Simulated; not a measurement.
All cells below were computed with PBE (plane-wave PAW, no spin polarisation, atoms fixed as given).

Task: Rank them by pressure, from most stretched to most compressed.
A.
La2InGe2 (420 eV, 5×5×8 mesh on the cell that ran, as a rule the primitive one, fermi-dirac 0.1274 eV)
Space group P4/mbm (No. 127). a = 7.547 Å, b = 7.547 Å, c = 4.327 Å, α = 90.00°, β = 90.00°, γ = 90.00°
```tsv
atom	site	symmetry	x	y	z
La	4h	m.2m	0.1777	0.6777	0.5000
In	2a	4/m..	0.0000	0.0000	0.0000
Ge	4g	m.2m	0.3775	0.8775	0.0000
```
B.
CdCu2GeSe4 (420 eV, 4×4×3 mesh on the cell that ran, as a rule the primitive one, fermi-dirac 0.1 eV)
```
Ge Cu Se Cd
1.0
     0.05043    5.63703   -0.02329
     6.02909    0.05043    0.07724
     2.96550    2.86613   -5.56280
Ge Cu Se Cd
1 2 4 1
Direct
  0.50023 0.50096 0.00265
  0.24668 0.74631 0.50307
  0.74216 0.24861 0.49999
  0.40857 0.40057 0.72916
  0.60063 0.14683 0.25672
  0.86416 0.86364 0.72929
  0.13247 0.58980 0.27203
  0.00094 0.00202 0.00203
```
C.
CaCu2Si2 (420 eV, 9×9×9 mesh on the cell that ran, as a rule the primitive one, fermi-dirac 0.1 eV)
```
Si Ca Cu
1.0
     0.00000    4.07867    0.00000
     4.07867    0.00000    0.00000
     2.03934    2.03934   -5.04786
Si Ca Cu
2 1 2
Direct
  0.38400 0.38400 0.23200
  0.61600 0.61600 0.76800
  0.00000 0.00000 0.00000
  0.75000 0.25000 0.50000
  0.25000 0.75000 0.50000
```

Result: C (-2.3 GPa), B (0.8 GPa), A (5.4 GPa).

Origins: La2InGe2, a known structure type with other elements, at an estimated volume; CaCu2Si2, a database entry at a rescaled volume; CdCu2GeSe4, a strained cell with displaced atoms.

Run times: 3 timed runs behind this (inputs of 5 to 10 atoms) needed 52 s to 3 min of wall time each, on 1 to 2 threads (processor not recorded). Launch command of the longest: `dft run input.yaml --threads 1 --pin off --max-ram 2560MiB --backend cpu --events-out ev --progress --plain --runs-dir out`. The program was a development build.
